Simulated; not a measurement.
Crystal: TaC.

```
Ta C
1.0
     0.00000    2.22300    2.22300
     2.22300    0.00000    2.22300
     2.22300    2.22300    0.00000
Ta C
1 1
Direct
  0.00000 0.00000 0.00000
  0.50000 0.50000 0.50000
```

Base run:

| Property | Result |
| --- | --- |
| Program | unnamed code |
| Functional | RPBE |
| Potentials or basis | built-in PAW |
| Cutoff | 420 eV (not typed: the program's choice for these potentials) |
| k mesh | 10 × 10 × 10 |
| Occupations | fermi-dirac, width 0.05 eV |
| Spin | no spin polarisation |

Its results: band gap on the k mesh none (metal or under the smearing width); pressure 10.9 GPa.

Problem. The run is repeated on the same cell with these changes: functional from RPBE to PBEsol. What comes out?

Solution. Band gap on the k mesh none (metal or under the smearing width); pressure -1.5 GPa.

PBEsol binds more tightly than RPBE, so the same cell stands under less pressure.

Caveats: spin-orbit coupling is left out, which moves the levels of the heavy elements; the PAW data sets come from PBE, with cores solved anew for the run's functional, which leaves a small shift of forces and pressure.

Wall-clock times with 2 atoms in the input: PBEsol band structure, 1.4 s; RPBE band structure, 1.4 s. They ran on 2 threads of Arm Neoverse V1. Each time covers all that its run computed. The hosts were shared with other jobs. The program was a development build.
